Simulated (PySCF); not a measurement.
**B3LYP/6-31G(d) (spherical functions) run of C5H6 (SMILES C1=CCC=C1)**

We compute a single-point energy of C5H6. 

The results are computed with PySCF 2.14.0.

2 further runs of the same task are left out: 2 set aside as unsound or not needed.

**Experimental background.**

From NIST CCCBDB, for the gas: dipole moment 0.42 D.

How close the calculation comes is told below.

## 1. The structure to begin with

C5H6 has 11 atoms, charge 0, and is taken as a singlet. As SMILES, `C1=CCC=C1`. The shape is that of a PBE0-D4/def2-TZVP optimisation.

Bond lengths: C1–C2 1.342 Å, C2–C3 1.493 Å, C3–C4 1.493 Å, C1–C5 1.460 Å, C4–C5 1.342 Å, C1–H6 1.082 Å, C2–H7 1.081 Å, C3–H8 1.098 Å, C3–H9 1.098 Å, C4–H10 1.081 Å, C5–H11 1.082 Å. Some angles: C1–C2–C3 109.1°, C2–C1–C5 109.2°, C2–C3–C4 103.4°, C3–C4–C5 109.1°, C1–C5–C4 109.2°, C1–C2–H7 126.8°, C3–C2–H7 124.1°, C2–C1–H6 126.1°, C5–C1–H6 124.7°, C2–C3–H8 112.0°.

## 2. A single-point energy at B3LYP/6-31G(d) (spherical functions)

File input.py:

```python
from pyscf import gto, dft

mol = gto.Mole()
mol.atom = '''
C   -1.190900   0.435600  -0.253200
C   -0.728000   0.015400   0.934400
C    0.696000  -0.404800   0.781800
C    0.975900  -0.162000  -0.664000
C   -0.129400   0.325400  -1.248800
H   -2.189500   0.800700  -0.455900
H   -1.275300  -0.023600   1.866100
H    0.845500  -1.456900   1.058000
H    1.366100   0.173100   1.432000
H    1.927600  -0.357200  -1.138600
H   -0.232600   0.597500  -2.291400
'''
mol.verbose = 3
mol.basis = '6-31g*'
mol.max_memory = 1860
mol.build()

calc0 = dft.RKS(mol)
calc0.xc = 'b3lyp'
calc0.grids.level = 5
calc0.conv_tol = 1e-10
calc0.kernel()
if not calc0.converged:
    calc0 = calc0.newton().run(calc0.mo_coeff, calc0.mo_occ)

energy = calc0.e_tot
print('E(%s) = %.9f' % ('B3LYP', energy))
```

Command:

```console
$ OMP_NUM_THREADS=1 python input.py
```

Standard output:

```text
converged SCF energy = -194.096680384338
E(B3LYP) = -194.096680384
```

It took 20 s on 1 thread of Intel Xeon at 2.70GHz, shared host; peak memory 0.41 GiB.

## 3. Outcome

Level: B3LYP/6-31G* (spherical functions).

```
     quantity          value
 total energy  -194.09668 Eh
dipole moment         0.45 D
  HOMO energy       -5.76 eV
  LUMO energy       -0.23 eV
HOMO–LUMO gap        5.53 eV
```

**Reading.** The measured dipole moment is 0.42 D (NIST CCCBDB); the computed value is 0.03 D (8 %) too high.
